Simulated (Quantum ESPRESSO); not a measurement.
## SnS2 (Berndtite-2T): phonons with RPBE

SnS2 (Berndtite-2T):

```
Sn S
1.0
     3.63900    0.00000    0.00000
    -1.81950    3.15147    0.00000
     0.00000    0.00000    5.86800
Sn S
1 2
Direct
  0.00000 0.00000 0.00000
  0.66667 0.33333 0.75000
  0.33333 0.66667 0.25000
```

- Program: Quantum ESPRESSO 7.5
- Task: phonons
- Functional: RPBE
- Potentials or basis: PseudoDojo 0.4.1 SR PBE standard
- Cutoff: 980 eV
- Density cutoff: 3918 eV
- k mesh: 6 × 6 × 4, shifted
- Occupations: fermi-dirac, width 0.05 eV
- Spin: no spin polarisation
- Mixing beta: 0.5
- Most SCF iterations: 120
- SCF threshold: 6e-10 Ry

- Relaxed volume: 26.30 Å³/atom
- Relaxed cell: a = 3.741 Å, b = 3.741 Å, c = 6.510 Å, α = 90.00°, β = 90.00°, γ = 120.00°
- Space group after relaxing (to 0.05 Å): P-3m1 (No. 164)
- Pressure after relaxing: 0.6 GPa
- Electronic dielectric tensor (diagonal): 7.82, 7.82, 3.88
- Born charges (mean of the diagonal): Sn +3.75; S -1.92 e
- Highest phonon frequency at Γ, LO-TO splitting left out: 327 cm⁻¹
- Static dielectric tensor (diagonal): 18.32, 18.32, 4.12

Stress tensor (GPa, compression positive):
```
0.28 0.00 0.00
0.00 0.28 0.00
0.00 0.00 1.13
```

The path:
```csv
step,energy change (eV),largest force (eV/Å),pressure (GPa),volume (Å³)
1,0.0000,0.2761,6.31,67.30
2,-0.0655,0.0914,3.21,69.48
3,-0.0964,0.3505,0.63,71.99
4,-0.1056,0.3709,-0.08,73.11
5,-0.1140,0.3358,-0.40,73.98
6,-0.1242,0.2558,-0.56,74.95
7,-0.1358,0.1209,-0.53,76.17
8,-0.1458,0.0724,-0.23,77.66
9,-0.1514,0.1374,0.00,78.17
10,-0.1601,0.1660,0.27,78.62
11,-0.1670,0.0965,0.36,78.89
12,-0.1678,0.0298,0.18,78.78
13,-0.1680,0.0017,0.03,78.84
14,-0.1680,0.0004,0.00,78.89
```

Final structure:
```yaml
crystal:
  lattice:
    - [3.74081, 0.00000, 0.00000]
    - [-1.87040, 3.23964, 0.00000]
    - [0.00000, 0.00000, 6.50952]
  atoms:
    - { symbol: Sn, position: [0.00000, 0.00000, 0.00000] }
    - { symbol: S, position: [0.66667, 0.33333, 0.77398] }
    - { symbol: S, position: [0.33333, 0.66667, 0.22602] }
```

Levels at points of the mesh, in eV from the valence-band top:
```csv
k point,band 11,band 12,band 13,band 14,band 15,band 16
"(0.00, 0.00, 0.12)",-0.26,-0.16,-0.16,2.10,3.82,5.41
```

Phonon frequencies in cm⁻¹ (negative: imaginary):
```csv
q point,frequencies
"(0.000, 0.000, 0.000)",2 3 3 189 189 189 189 293 327
```

Electronic dielectric tensor:
```
7.82 0.00 0.00
0.00 7.82 0.00
0.00 0.00 3.88
```

Born effective charge tensors (e):
atom 1, Sn
```
4.97 0.00 0.00
0.00 4.97 0.00
0.00 0.00 1.32
```
atom 2, S
```
-2.55  0.00  0.00
 0.00 -2.55  0.00
 0.00  0.00 -0.66
```
atom 3, S
```
-2.55  0.00  0.00
 0.00 -2.55  0.00
 0.00  0.00 -0.66
```

Optical modes at Γ, degenerate ones joined, polar ones without the macroscopic field:
```tsv
cm⁻¹	components	symmetry	active in	IR intensity, summed ((D/Å)²/amu)
189	2	Eg	Raman	0.00
189	2	Eu	IR	27.88
293	1	A1g	Raman	0.00
327	1	A2u	IR	0.96
```

Zone-centre frequencies without and with the macroscopic field along z (cm⁻¹):
```tsv
	optical modes in rising order
without	189 189 189 189 293 327
with the field	189 189 189 189 293 337
```

Static dielectric tensor, electrons and zone-centre modes:
```
18.32  0.00  0.00
 0.00 18.32  0.00
 0.00  0.00  4.12
```

Run time: 25 min on 1 thread of Arm Neoverse V1, on a shared host, peak memory 0.11 GiB.

Caveat: the potentials were made for another functional, which shifts forces and pressure; the volume moved by over 15 % at a fixed basis, so the end points are rough; the layers were relaxed without a dispersion term, so their spacing and the soft interlayer modes are unreliable; the Born charges break their sum rule by 0.09 e, a sign of too thin a mesh; this functional lacks dispersion, which binds the layers, so the pressure and a relaxed spacing across them are unreliable, and here the layers came unbound.
